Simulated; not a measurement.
# Cd2SeS (P3m1): notebook

One crystal, Cd2SeS, is run at these levels: r2SCAN, r2SCAN+D3(BJ), r2SCAN+D3(BJ)-ATM, r2SCAN+D4, r2SCAN+rVV10; tasks: relaxation of cell and atoms.

All numbers are computed with an electronic-structure code; they aren't measurements. Logs are shortened: lines on timing, memory, paths and dates and some standing lists are left out, and cuts for length are marked.

## Step 1: Starting point

Symmetry: P3m1, No. 156, trigonal system. Conventional cell: a = 4.298 Å, b = 4.298 Å, c = 7.008 Å, α = 90.00°, β = 90.00°, γ = 120.00°. Cd (site symmetry 3m) is surrounded by 3 S at 2.60 Å and 1 Se at 2.69 Å. Cd (site symmetry 3m) is surrounded by 1 S at 2.58 Å and 3 Se at 2.66 Å. Se (site symmetry 3m) has 4 Cd at 2.66 to 2.69 Å as nearest neighbours. S (site symmetry 3m) has 4 Cd at 2.58 to 2.60 Å as nearest neighbours.

The cell comes from a database or a generator and needn't be the stable form of this composition.

## Step 2: Relaxation of cell and atoms, r2SCAN

The input, input.yaml:

```yaml
crystal:
  lattice:
    - [4.2976524075, 0.0, 0.0]
    - [-2.1488262038, 3.7218761616, 0.0]
    - [0.0, 0.0, 7.0078730001]
  atoms:
    - { symbol: Cd, position: [0.3333333333, 0.6666666667, 0.009644] }
    - { symbol: Cd, position: [0.0, 0.0, 0.490227] }
    - { symbol: Se, position: [0.3333333333, 0.6666666667, 0.625746] }
    - { symbol: S, position: [0.0, 0.0, 0.122382] }
hamiltonian:
  xc: r2scan
  pseudopotentials: { kind: paw }
kpoints:
  mp_grid: { grid: [7, 7, 4] }
scf:
  occupations: { method: fermi_dirac, width: 0.05 }
output:
  forces: true
  stress: true
  eigenvalues: true
relax:
  f_tol: 0.01
  max_steps: 40
  cell: { stress_tol: 0.05 }
```

Potentials or basis: built-in PAW.

Launch:

```bash
$ dft run input.yaml --threads 2 --pin off --max-ram 5632MiB --backend cpu --events-out ev --progress --plain --runs-dir out
```

Output:

```text
Warning: RAYON_NUM_THREADS=2 ignored (pool sized by the plan → 2); use --threads N
Engine: dft, x86_64-unknown-linux-gnu
Pseudopotentials: kind: paw
Pseudopotential: Cd, paw, valence charge 20, recommended cutoff 500 eV (meta_gga), Cd.paw
Pseudopotential: Se, paw, valence charge 16, recommended cutoff 500 eV (meta_gga), Se.paw
Pseudopotential: S, paw, valence charge 6, recommended cutoff 500 eV (meta_gga), S.paw
Functional definition: r2SCAN
  parameter k0 = 0.174
  parameter k1 = 0.065
  parameter a1 = 4.9479
  exchange = r2scan_x(k0 = k0, k1 = k1, a1 = a1)
  correlation = r2scan_c
Crystal: 4 atoms, lattice volume = 112.093 Å³
Basis set: ecut = 500 eV, 2803 PW (Γ), exchange–correlation on 128×128×216 points (64 copies of the dense FFT grid, shifted against one another)
Bands: 38, of which v1, the nominal top of the filled ones, is band 31 counted from 1 (30 counted from 0)
Symmetry: 6 space group operations
Space group: P3m1 (ITA 156), of the structure as read, at distance tolerance 4.8e-5 Å
k-points: 28 of 196 (time reversal used)
Non-local potential: Cd, projectors of the file, l = 0: 3, l = 1: 2, l = 2: 2, l = 3: 1
Non-local potential: Se, projectors of the file, l = 0: 2, l = 1: 2, l = 2: 3, l = 3: 1
Non-local potential: S, projectors of the file, l = 0: 2, l = 1: 2, l = 2: 2
PAW form: soft (Blöchl's): semilocal exchange-correlation on the pseudo side does not see the compensation charge
PAW frozen core: Cd, regenerated for the run's functional (the file was generated under x = pbe(κ = 0.804, μ = 0.2195149727645171), c = pbe(β = 0.06672455060314922))
PAW frozen core: Se, regenerated for the run's functional (the file was generated under x = pbe(κ = 0.804, μ = 0.2195149727645171), c = pbe(β = 0.06672455060314922))
PAW frozen core: S, regenerated for the run's functional (the file was generated under x = pbe(κ = 0.804, μ = 0.2195149727645171), c = pbe(β = 0.06672455060314922))
PAW one-centre angular grid: Cd, 590 points (default); XC on 160 Gauss nodes
PAW one-centre angular grid: Se, 590 points (default); XC on 160 Gauss nodes
PAW one-centre angular grid: S, 302 points (default); XC on 160 Gauss nodes
Initial density: superposition of atomic densities (neutral atoms: chi_scale 0, normalization atom), corrected by the library's trained network
Initial wavefunctions: pseudopotential atomic-orbital guess
Functional: x = r2scan, c = r2scan; τ floored in thin density (d = 2e-4 eV/Å³)
SCF iter   1: F=—  HF=-22923.382491 eV  |F-HF|=—  |Δ(HF+E_count)|=         —  Δρ=5.54e-3  dr2=2.15e-2  dr2_τ=3.03e-2  ethr=1.77e-3  ⟨swp⟩=6.5  Hψ=4152  notcnv=0  defer=5
preconditioner: auto → Resta (q_TF=auto, 2.472 Å⁻¹)  ε∞=3.9  [insulator: Δε(μ)=1.168 eV  Ē_g=12.369 eV  σ=0.050 eV  W_gap=1.00  n_scr=34 (ndim 8)  ℏωp=21.0 eV  f_vac=0.185  D(μ)=0.00/eV (n_scr^D=0)  ε∞_Penn≈3.9]
SCF iter   2: F=—  HF=-22923.397748 eV  |F-HF|=—  |Δ(HF+E_count)|=   1.53e-2  Δρ=3.08e-3  dr2=5.25e-3  dr2_τ=9.79e-4  ethr=3.46e-5  ⟨swp⟩=2.0  Hψ=2056  notcnv=0  defer=65
SCF iter   3: F=—  HF=-22923.399787 eV  |F-HF|=—  |Δ(HF+E_count)|=   2.04e-3  Δρ=8.90e-4  dr2=7.07e-4  dr2_τ=5.16e-5  ethr=8.46e-6  ⟨swp⟩=2.2  Hψ=1843  notcnv=0  defer=65
SCF iter   4: F=—  HF=-22923.400023 eV  |F-HF|=—  |Δ(HF+E_count)|=   2.36e-4  Δρ=1.88e-4  dr2=3.89e-5  dr2_τ=3.49e-6  ethr=1.14e-6  ⟨swp⟩=2.0  Hψ=1643  notcnv=0  defer=65
SCF iter   5: F=—  HF=-22923.400059 eV  |F-HF|=—  |Δ(HF+E_count)|=   3.60e-5  Δρ=7.57e-5  dr2=8.14e-6  dr2_τ=1.81e-7  ethr=6.28e-8  ⟨swp⟩=2.0  Hψ=1643  notcnv=0  defer=65
SCF iter   6: F=—  HF=-22923.400065 eV  |F-HF|=—  |Δ(HF+E_count)|=   5.31e-6  Δρ=2.60e-5  dr2=6.45e-7  dr2_τ=3.50e-8  ethr=1.31e-8  ⟨swp⟩=2.0  Hψ=1503  notcnv=0  defer=65
SCF iter   7: F=-22923.400065 eV  HF=-22923.400065 eV  |F-HF|=3.56e-8  |Δ(HF+E_count)|=   1.53e-7  Δρ=6.23e-6  dr2=5.83e-8  dr2_τ=2.60e-9  ethr=1.61e-10  ⟨swp⟩=8.9  Hψ=4704  notcnv=0
SCF 1 converged in 7 iterations: F = -22923.400065 eV  dr2 = 5.83e-8
relax step   1: F+E_penalty+E_count = -22923.40006493 eV  Δ(F+E_penalty+E_count) = +0.000e0 eV  max|allowed force component| = 2.465e-2 eV/Å  Δτ_max = 0.0000 Å  P = -1.737 GPa  Ω = 112.093 Å³  (7 SCF iters, dr2 threshold 1.00e-7 eV, accepted)
Crystal: 4 atoms, lattice volume = 107.116 Å³
Basis set: ecut = 500 eV, 2731 PW (Γ), exchange–correlation on 128×128×216 points (64 copies of the dense FFT grid, shifted against one another)
Initial density: handed on by an earlier stage of this run
Initial wavefunctions: those handed on with the density
iter 1 solved again at ethr=1.11e-5 eV; its pass at ethr=3.10e-3 eV (dr2=6.88e-3 eV) is discarded
[... 24 lines left out ...]
SCF iter   1: F=—  HF=-22923.421174 eV  |F-HF|=—  |Δ(HF+E_count)|=         —  Δρ=5.09e-5  dr2=4.26e-7  dr2_τ=4.41e-6  ethr=7.92e-8  ⟨swp⟩=3.0  Hψ=6926  notcnv=0
preconditioner: auto → Resta (q_TF=auto, 2.486 Å⁻¹)  ε∞=3.9  [insulator: Δε(μ)=1.214 eV  Ē_g=12.462 eV  σ=0.050 eV  W_gap=1.00  n_scr=22 (ndim 8)  ℏωp=21.4 eV  f_vac=0.174  D(μ)=0.00/eV (n_scr^D=0)  ε∞_Penn≈3.9]
SCF iter   2: F=—  HF=-22923.421182 eV  |F-HF|=—  |Δ(HF+E_count)|=   8.23e-6  Δρ=2.57e-5  dr2=1.17e-7  dr2_τ=1.05e-7  ethr=6.88e-10  ⟨swp⟩=2.0  Hψ=1924  notcnv=0
SCF iter   3: F=—  HF=-22923.421182 eV  |F-HF|=—  |Δ(HF+E_count)|=   2.53e-7  Δρ=4.13e-6  dr2=9.48e-9  dr2_τ=2.87e-9  ethr=1.88e-10  ⟨swp⟩=2.0  Hψ=1529  notcnv=0
SCF iter   4: F=—  HF=-22923.421182 eV  |F-HF|=—  |Δ(HF+E_count)|=   7.43e-9  Δρ=9.65e-7  dr2=1.89e-9  dr2_τ=3.70e-11  ethr=1.53e-11  ⟨swp⟩=2.0  Hψ=1712  notcnv=0
SCF iter   5: F=—  HF=-22923.421182 eV  |F-HF|=—  |Δ(HF+E_count)|=   1.15e-9  Δρ=4.94e-7  dr2=2.05e-10  dr2_τ=3.74e-11  ethr=3.04e-12  ⟨swp⟩=2.0  Hψ=1708  notcnv=0
SCF iter   6: F=-22923.421182 eV  HF=-22923.421182 eV  |F-HF|=2.18e-11  |Δ(HF+E_count)|=  5.09e-11  Δρ=1.91e-7  dr2=2.61e-11  dr2_τ=4.86e-12  ethr=1.00e-12  ⟨swp⟩=4.2  Hψ=3543  notcnv=0
SCF 4 converged in 6 iterations: F = -22923.421182 eV  dr2 = 2.61e-11
relax step   4: F+E_penalty+E_count = -22923.42118234 eV  Δ(F+E_penalty+E_count) = +8.578e-4 eV  max|allowed force component| = 3.605e-3 eV/Å  Δτ_max = 0.0000 Å  P = -0.045 GPa  Ω = 108.440 Å³  stress off target by 4.71e-2 GPa  SCF on the basis re-selected at this cell (its energy is not comparable with the rows above)  (6 SCF iters)
basis re-selected at this cell: Δ(F+E_penalty+E_count) = +8.578e-4 eV, ΔP = -0.008 GPa vs the last step (what re-selecting the basis moved, of the pressure what is left beyond the Pulay correction that the steps carried, after the strain that the cell walked since its last selection, with what the two solves' SCF thresholds leave and, on support functions, any second-order correction that the steps lacked; it is no measure of the basis error at this ecutwfc). This SCF's stress stands 4.71e-2 GPa from its target on what of the cell is left free (relax.cell.stress_tol is 5.00e-2 GPa) and its largest allowed force component is 3.60e-3 eV/Å (relax.f_tol is 1.00e-2 eV/Å): within both
SCF converged after 6 iterations
Free energy (F): -22923.421182 eV
Harris-Foulkes:  -22923.421182 eV  (|F-HF|=2.18e-11)
Internal energy: -22923.421182 eV  (E = F + TS)
E sigma→0 (E₀):  -22923.421182 eV
Entropy (-TS):   -0.000000 eV (-0.000 meV/atom)
Fermi energy:    7.332953 eV
--- Per-component energies (eV) ---
  E_band       = -1479.359578
  E_kinetic    = 1235.802251
  E_local      = -10689.273975  (includes V_loc(G=0)·N_el)
  E_nonlocal   = -497.556758
  E_hartree    = 5020.207675
  E_xc         = -526.409846
  E_vxc        = -691.587980  (∫ρ·V_xc dr)
  E_paw        = -10747.308539  (= ΣΔE_a)
  E_vpaw       = -921.391828  (= ΣTr[D̂ρ^β])
  E_aug_tail   = -0.000199  (compensation charges beyond the density's cutoff)
  E_vtau       = 44.233225  (kinetic-family band-sum trace: ∫τ·v_τ [+ j·A + Jᵃ·Aᵃ] dr)
  E_ewald      = -6715.877714
  E_core_change = -3.004078  (= ΣΔE_core)
  E_smearing   = -0.000000  (= −TS)
  E_closure    = 0.000000  (closes the sum)
  Σ components = -22923.421182   (vs F -22923.421182, Δ=0.00e0)
--- Forces (eV/Å), atoms counted from 1 ---
  atom   1  Cd     0.00000000    -0.00000000    -0.00269730
  atom   2  Cd    -0.00000000     0.00000000     0.00360445
  atom   3  Se     0.00000000    -0.00000000     0.00264308
  atom   4  S      0.00000000     0.00000000    -0.00355110
  max |Σ_I F_I| component: 8.71e-7 eV/Å
--- Stress (GPa, compression-positive) ---
       -0.047065       0.000000       0.000000
       -0.000000      -0.047065       0.000000
        0.000000       0.000000      -0.041465
  P = ⅓ Tr σ = -0.0452 GPa (-0.452 kbar)
--- Band table (eV; the first three rows and the last of 28) ---
  k-point 0: bands = ["-97.6798", "-97.5687", "-57.8517", "-57.8375", "-57.8375", "-57.7341", "-57.7341", "-57.7211", "-40.5133", "-40.5087", "-40.5087", "-40.5001", "-40.5001", "-6.2026", "-5.8125", "-1.4513", "-1.4513", "-1.4240", "-1.3010", "-1.3010", "-1.0774", "-1.0774", "-0.9537", "-0.9537", "-0.6819", "2.3074", "5.7443", "5.7443", "6.5128", "6.6968", "6.6968", "7.9111", "9.5641", "13.2686", "13.2686", "13.5950", "14.4211", "14.4211"]
  k-point 1: bands = ["-97.6798", "-97.5687", "-57.8517", "-57.8375", "-57.8375", "-57.7341", "-57.7341", "-57.7211", "-40.5133", "-40.5087", "-40.5087", "-40.5001", "-40.5001", "-6.1452", "-5.8674", "-1.4483", "-1.4483", "-1.3783", "-1.3097", "-1.3097", "-1.0690", "-1.0690", "-0.9573", "-0.9573", "-0.8897", "2.8536", "5.5159", "5.8147", "5.8147", "6.6134", "6.6134", "8.7908", "9.6599", "13.0648", "13.3353", "13.3353", "14.0231", "14.1283"]
  k-point 2: bands = ["-97.6798", "-97.5687", "-57.8517", "-57.8375", "-57.8375", "-57.7341", "-57.7341", "-57.7211", "-40.5133", "-40.5087", "-40.5087", "-40.5001", "-40.5001", "-6.0248", "-5.9856", "-1.4447", "-1.4447", "-1.3187", "-1.3187", "-1.2484", "-1.1572", "-1.0601", "-1.0601", "-0.9616", "-0.9616", "3.9928", "4.1809", "5.9035", "5.9035", "6.5116", "6.5116", "9.4328", "9.7849", "12.7545", "13.2781", "13.5321", "13.5321", "13.7363"]
  k-point 27: bands = ["-97.6798", "-97.5687", "-57.8516", "-57.8378", "-57.8377", "-57.7344", "-57.7343", "-57.7211", "-40.5132", "-40.5088", "-40.5087", "-40.5001", "-40.5001", "-5.7665", "-5.6946", "-1.2975", "-1.2873", "-1.2439", "-1.1928", "-1.0885", "-1.0774", "-1.0139", "-0.9779", "-0.5855", "-0.5765", "2.5757", "2.7553", "4.1575", "4.5417", "5.3435", "5.5971", "10.9994", "11.0603", "12.5787", "12.8311", "13.2631", "13.7985", "15.3159"]
--- Relaxed structure (3 steps of the walk, 3 accepted, 1 SCFs on fresh bases) ---
  F+E_penalty+E_count = -22923.42118234 eV   max|allowed force component| = 3.605e-3 eV/Å   (the final SCF, on the basis selected at the relaxed cell)
  cell:  # Å, volume = 108.4399 Å³
    - [4.250643507241929, 2.8551711301383114e-11, 2.0599651629529656e-33]
    - [-2.1253217536456908, 3.6811652596886177, 6.022873974652629e-35]
    - [3.359037185328804e-33, 2.0527449465898246e-33, 6.930250715708757]
  atoms:
    - { symbol: Cd, position: [0.3333333333333333, 0.6666666666666666, 0.010594473917670936] }
    - { symbol: Cd, position: [-5.2310390920165465e-34, -2.775557561562891e-17, 0.48931233491584647] }
    - { symbol: Se, position: [0.3333333333333333, 0.6666666666666666, 0.6263924137855917] }
    - { symbol: S, position: [6.032871541492326e-33, -2.7755575615628907e-17, 0.12169977738089087] }
```

Run time: 14 s. Hardware: 2 threads of AMD EPYC 9R45 (Zen 5), shared host; peak memory 0.7 GiB.

Results:

| Property | Result |
| --- | --- |
| Free energy | -22923.4212 eV |
| Relaxed volume | 27.11 Å³/atom |
| Relaxed cell | a = 4.251 Å, b = 4.251 Å, c = 6.930 Å, α = 90.00°, β = 90.00°, γ = 120.00° |
| Space group after relaxing (to 0.05 Å) | P3m1 (No. 156) |
| Energy gained by relaxing | 5.3 meV/atom |
| Ionic steps | 4 |
| Pressure after relaxing | 0.0 GPa |
| Largest force after relaxing | 0.004 eV/Å |
| Band gap on the k mesh | 1.21 eV, direct |

Forces in eV/Å, atoms in the order of the input:
```
Cd   0.000  0.000 -0.003
Cd   0.000  0.000  0.004
Se   0.000  0.000  0.003
S    0.000  0.000 -0.004
```

The path:
| step | energy change (eV) | largest force (eV/Å) | volume (Å³) |
| --- | --- | --- | --- |
| 1 | 0.0000 | 0.0246 | 112.09 |
| 2 | -0.0192 | 0.0675 | 107.12 |
| 3 | -0.0220 | 0.0036 | 108.44 |
| 4 | -0.0211 | 0.0036 | 108.44 |

Final structure:
```
Cd Se S
1.0
     4.25064    0.00000    0.00000
    -2.12532    3.68117    0.00000
     0.00000    0.00000    6.93025
Cd Se S
2 1 1
Direct
  0.33333 0.66667 0.01059
  0.00000 0.00000 0.48931
  0.33333 0.66667 0.62639
  0.00000 0.00000 0.12170
```

Caveat: odd divisions of the mesh miss points on the zone boundary, where band edges often lie, so the gap on the mesh can be too wide; the plane-wave basis is chosen anew once the cell has moved, so the energies of steps on either side of that aren't comparable; the PAW data sets come from PBE, with cores solved anew for the run's functional, which leaves a small shift of forces and pressure. r2SCAN opens gaps a little over a GGA but as a rule still falls short of measured ones.

## Step 3: Relaxation of cell and atoms, r2SCAN+D3(BJ)

input.yaml, as its differences from that of step 2:

```diff
@@ -13,2 +13,3 @@
   pseudopotentials: { kind: paw }
+  dispersion: d3bj
 kpoints:
@@ -21,2 +22,6 @@
   eigenvalues: true
+  write_density: true
+  write_potential: true
+  elf: true
+  volumetric_format: npy
 relax:
```

Potentials or basis: built-in PAW.

Launch:

```bash
$ dft run input.yaml --threads 2 --pin off --max-ram 5632MiB --backend cpu --events-out ev --progress --plain --runs-dir out
```

Output:

```text
Warning: the engine holds no damping parameters fitted to this dispersion correction and functional, so the run takes those fitted to r2scan beside the three-body term, which d3bj leaves out (hamiltonian.dispersion, under Limitations)
Warning: RAYON_NUM_THREADS=2 ignored (pool sized by the plan → 2); use --threads N
[... 11 set-up lines as earlier in the session ...]
Crystal: 4 atoms, lattice volume = 112.093 Å³
Basis set: ecut = 500 eV, 2803 PW (Γ), exchange–correlation on 128×128×216 points (64 copies of the dense FFT grid, shifted against one another)
Bands: 38, of which v1, the nominal top of the filled ones, is band 31 counted from 1 (30 counted from 0)
[... 2 set-up lines as earlier in the session ...]
k-points: 28 of 196 (time reversal used)
[... 6 set-up lines as earlier in the session ...]
[... 82 lines left out ...]
  E_xc         = -526.851429
  E_vxc        = -692.203138  (∫ρ·V_xc dr)
  E_paw        = -10747.145428  (= ΣΔE_a)
  E_vpaw       = -921.070759  (= ΣTr[D̂ρ^β])
  E_aug_tail   = -0.000199  (compensation charges beyond the density's cutoff)
  E_vtau       = 44.242935  (kinetic-family band-sum trace: ∫τ·v_τ [+ j·A + Jᵃ·Aᵃ] dr)
  E_ewald      = -6753.719680
  E_disp       = -0.598900  (pairwise vdW)
  E_core_change = -3.004078  (= ΣΔE_core)
  E_smearing   = -0.000000  (= −TS)
  E_closure    = 0.000000  (closes the sum)
  Σ components = -22924.015412   (vs F -22924.015412, Δ=0.00e0)
--- Forces (eV/Å), atoms counted from 1 ---
  atom   1  Cd     0.00000000    -0.00000000     0.00009019
  atom   2  Cd     0.00000000    -0.00000000     0.00069091
  atom   3  Se     0.00000000     0.00000000    -0.00058808
  atom   4  S     -0.00000000     0.00000000    -0.00019303
  max |Σ_I F_I| component: 1.07e-8 eV/Å
--- Stress (GPa, compression-positive) ---
       -0.015046       0.000000       0.000000
        0.000000      -0.015046      -0.000000
        0.000000      -0.000000      -0.009174
  P = ⅓ Tr σ = -0.0131 GPa (-0.131 kbar)
--- Band table (eV; the first three rows and the last of 28) ---
  k-point 0: bands = ["-97.4744", "-97.3643", "-57.6465", "-57.6323", "-57.6323", "-57.5299", "-57.5299", "-57.5170", "-40.3112", "-40.3064", "-40.3064", "-40.2974", "-40.2974", "-6.0686", "-5.6624", "-1.2732", "-1.2732", "-1.2446", "-1.1159", "-1.1159", "-0.8785", "-0.8785", "-0.7532", "-0.7532", "-0.4697", "2.4375", "5.9534", "5.9534", "6.7392", "6.9309", "6.9309", "8.1811", "9.8255", "13.5020", "13.5020", "13.8242", "14.6725", "14.6725"]
  k-point 1: bands = ["-97.4744", "-97.3643", "-57.6465", "-57.6323", "-57.6323", "-57.5299", "-57.5299", "-57.5170", "-40.3112", "-40.3064", "-40.3064", "-40.2974", "-40.2974", "-6.0094", "-5.7191", "-1.2700", "-1.2700", "-1.1983", "-1.1249", "-1.1249", "-0.8695", "-0.8695", "-0.7571", "-0.7571", "-0.6918", "3.0061", "5.7320", "6.0262", "6.0262", "6.8443", "6.8443", "9.0628", "9.9249", "13.2986", "13.5686", "13.5686", "14.3061", "14.3747"]
  k-point 2: bands = ["-97.4744", "-97.3643", "-57.6465", "-57.6323", "-57.6323", "-57.5299", "-57.5299", "-57.5170", "-40.3112", "-40.3064", "-40.3064", "-40.2974", "-40.2974", "-5.8893", "-5.8369", "-1.2663", "-1.2663", "-1.1344", "-1.1344", "-1.0634", "-0.9739", "-0.8599", "-0.8599", "-0.7619", "-0.7619", "4.1786", "4.3704", "6.1185", "6.1185", "6.7385", "6.7385", "9.6993", "10.0625", "13.0016", "13.5419", "13.7637", "13.7637", "13.9804"]
  k-point 27: bands = ["-97.4744", "-97.3643", "-57.6464", "-57.6326", "-57.6325", "-57.5302", "-57.5301", "-57.5169", "-40.3111", "-40.3065", "-40.3064", "-40.2974", "-40.2974", "-5.6206", "-5.5342", "-1.1108", "-1.1003", "-1.0572", "-1.0046", "-0.8912", "-0.8801", "-0.8170", "-0.7791", "-0.3670", "-0.3600", "2.7214", "2.9132", "4.3171", "4.7146", "5.5339", "5.7954", "11.2568", "11.3237", "12.8215", "13.0870", "13.5068", "14.0802", "15.5666"]
--- Relaxed structure (4 steps of the walk, 4 accepted, 1 SCFs on fresh bases) ---
  F+E_penalty+E_count = -22924.01541226 eV   max|allowed force component| = 6.909e-4 eV/Å   (the final SCF, on the basis selected at the relaxed cell)
  cell:  # Å, volume = 106.6632 Å³
    - [4.226470161760326, 2.8389336133830397e-11, -4.577700362091224e-34]
    - [-2.1132350809047487, 3.6602305284071734, 3.2799513821949602e-34]
    - [-7.4645270785084545e-34, 1.8661317696271117e-34, 6.894903141869228]
  atoms:
    - { symbol: Cd, position: [0.3333333333333333, 0.6666666666666665, 0.010647887398242904] }
    - { symbol: Cd, position: [7.391285021092415e-35, -2.775557561562891e-17, 0.4890947422673647] }
    - { symbol: Se, position: [0.3333333333333333, 0.6666666666666665, 0.6267419313621424] }
    - { symbol: S, position: [6.18133929592273e-33, -2.7755575615628904e-17, 0.12151443897225009] }
```

Wall time 18 s (2 threads of AMD EPYC 9R45 (Zen 5), shared host); peak memory 0.74 GiB.

What came out:

- Free energy: -22924.0154 eV
- Relaxed volume: 26.67 Å³/atom
- Relaxed cell: a = 4.226 Å, b = 4.226 Å, c = 6.895 Å, α = 90.00°, β = 90.00°, γ = 120.00°
- Space group after relaxing (to 0.05 Å): P3m1 (No. 156)
- Energy gained by relaxing: 11.5 meV/atom
- Ionic steps: 5
- Pressure after relaxing: 0.0 GPa
- Band gap on the k mesh: 1.25 eV, direct

Step by step:
| step | energy change (eV) | largest force (eV/Å) | volume (Å³) |
| --- | --- | --- | --- |
| 1 | 0.0000 | 0.0254 | 112.09 |
| 2 | -0.0401 | 0.1115 | 104.78 |
| 3 | -0.0471 | 0.0089 | 106.83 |
| 4 | -0.0472 | 0.0007 | 106.66 |
| 5 | -0.0460 | 0.0007 | 106.66 |

Final structure:
```
Cd Se S
1.0
     4.22647    0.00000    0.00000
    -2.11324    3.66023    0.00000
     0.00000    0.00000    6.89490
Cd Se S
2 1 1
Cartesian
  0.0000 2.4402 0.0734
  0.0000 0.0000 3.3723
  0.0000 2.4402 4.3213
  0.0000 0.0000 0.8378
```

Caveat: odd divisions of the mesh miss points on the zone boundary, where band edges often lie, so the gap on the mesh can be too wide; the plane-wave basis is chosen anew once the cell has moved, so the energies of steps on either side of that aren't comparable; the PAW data sets come from PBE, with cores solved anew for the run's functional, which leaves a small shift of forces and pressure; the dispersion damping was fitted for another functional or another form of the correction. r2SCAN opens gaps a little over a GGA but as a rule still falls short of measured ones.

(Part 1 of 2 ends here.)
